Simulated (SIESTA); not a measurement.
## CrB2 in SIESTA: convergence with EnergyShift

Input of the first run (EnergyShift 0.05); the others differ in this setting and in those tied to it:

The input CrB2.fdf:

```
SystemName                      CrB2
SystemLabel                     CrB2
NumberOfSpecies                 2
NumberOfAtoms                   3
%block ChemicalSpeciesLabel
  1  24 Cr
  2   5 B
%endblock ChemicalSpeciesLabel

LatticeConstant                 1.0 Ang
%block LatticeVectors
     2.9700000000     0.0000000000     0.0000000000
    -1.4850000000     2.5720954492     0.0000000000
     0.0000000000     0.0000000000     3.0700000000
%endblock LatticeVectors
AtomicCoordinatesFormat         Fractional
%block AtomicCoordinatesAndAtomicSpecies
     0.0098560000     0.0203000000     0.0028220000  1  Cr
     0.6674140000     0.3411650000     0.4848620000  2  B
     0.3331070000     0.6536600000     0.5138220000  2  B
%endblock AtomicCoordinatesAndAtomicSpecies

%block kgrid.MonkhorstPack
    6   0   0  0.0
    0   6   0  0.0
    0   0   5  0.0
%endblock kgrid.MonkhorstPack
XC.Functional                   LDA
XC.Authors                      PW92
PAO.BasisSize                   DZP
PAO.EnergyShift                 0.05 Ry
Mesh.Cutoff                     800 Ry
Spin                            polarized
%block DM.InitSpin
    1   3.000
    2   0.000
    3   0.000
%endblock DM.InitSpin
OccupationFunction              FD
ElectronicTemperature           0.05 eV
MaxSCFIterations                200
SCF.MustConverge                false
SCF.Mixer.Method                Pulay
SCF.Mixer.Weight                0.1
SCF.Mixer.History               10
SCF.DM.Tolerance                5.0e-05
SCF.H.Tolerance                 1.0e-03 eV
WriteForces                     true
Charge.Mulliken                 end
%block PAO.Basis
  Cr 5
  n=3 0 2
    2.235 0.000
  n=4 0 2
    5.854 0.000
  n=3 1 2
    2.457 0.000
  n=4 1 1
    5.854
  n=3 2 2
    3.744 0.000
%endblock PAO.Basis
```

Potentials or basis: PseudoDojo 0.4 standard (LDA files), DZP (energy shift 0.05 Ry; two zetas on semicore shells).

The run is started by

```console
$ siesta < CrB2.fdf > CrB2.out 2>&1
```

The cell isn't the ideal one: atoms moved at random, drawn with an rms of 0.05 Å.

Hardware: 1 thread of AMD EPYC 7571, with other jobs on the host.

```csv
EnergyShift,"energy less the tightest run, at zero smearing (meV/atom)",pressure (GPa),largest force (eV/Å),largest site moment (μB),SCF cycles,CPU time (s),peak memory (GiB)
0.05,639.34,-22.27,1.207,1.28,18,110,0.26
0.03,282.36,-20.78,1.304,1.29,16,170,0.29
0.02,124.91,-18.33,1.334,1.29,16,240,0.32
0.01,0.00,-15.61,1.349,1.33,16,390,0.36
```

Not settled before the last step: the energy (to 1 meV/atom), the pressure (to 0.1 GPa), the largest force (to 0.005 eV/Å), the largest site moment (to 0.02 μB). The tightest run that finished is the yardstick and may itself not be fully converged.

Caveat, for the tightest run too: the k mesh is coarse (spacing up to 0.41 Å⁻¹), so the values aren't converged; the basis of atomic orbitals isn't converged, which shifts pressures, moduli and gaps; a cell with one magnetic atom can't hold antiferromagnetic order, which such compounds often take.
